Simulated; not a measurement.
# TiSe: all-electron results

```
Ti Se
1.0
     3.42914    0.00000    0.00000
    -1.71457    2.96972    0.00000
     0.00000    0.00000    6.76514
Ti Se
2 2
Direct
  0.00000 0.00000 0.00000
  0.00000 0.00000 0.50000
  0.33333 0.66667 0.25000
  0.66667 0.33333 0.75000
```

Atoms are numbered in the order listed.

The conventional cell has a = 3.429 Å, b = 3.429 Å, c = 6.765 Å, α = 90.00°, β = 90.00°, γ = 120.00°. Ti (atom 1) has 6 Se at 2.60 Å as nearest neighbours. Se (atom 3) is surrounded by 6 Ti at 2.60 Å.

The cell is the one relaxed in the Materials Project (mp-568789), not relaxed further here; entries there can be hypothetical.

All numbers are computed: DFT, LDA, all-electron LAPW, scalar-relativistic; DFT, LDA, PAW with the program's default frozen-core files, scalar-relativistic.

For LAPW: a Γ-centred 14×14×6 k mesh, Fermi–Dirac smearing of 0.05 eV, basis error target 0.5 meV/atom, no spin polarisation. PAW takes a cutoff of 420 eV at this cell (files made with PBE, cores remade for this functional). The runs share mesh, smearing and spin set-up. Values come from LAPW unless marked.

| Quantity | Value |
| --- | --- |
| Pressure at this cell | -7.94 GPa |
| Band gap | none at this level of theory (metallic, semimetallic, or a small gap that the functional closes) |
| Stress xx, yy, zz (compression positive) | -7.88, -7.88, -8.06 GPa |
| Density of states at the Fermi level (0.2 eV bin) | 2.59 states/eV per cell |
| Löwdin charges (with 0.32 e of the cell spilling out of the atomic basis, so their sizes and signs hang on that basis) | Ti1 0.41, Se3 -0.25 e |
| Bader charges (from the PAW run) | Ti1 +1.22, Se3 -1.22 e |
| Volume per atom | 17.22 Å³ |

Time and hardware: of two timed runs behind this (inputs of 4 atoms), the shorter needed 46 s of wall time and the longer 91 s, on one thread (processor not recorded). Launch command: `dft run input.yaml --threads 1 --pin off --max-ram 4096MiB --backend cpu --events-out ev --progress --plain --runs-dir out`. The program was a development build.
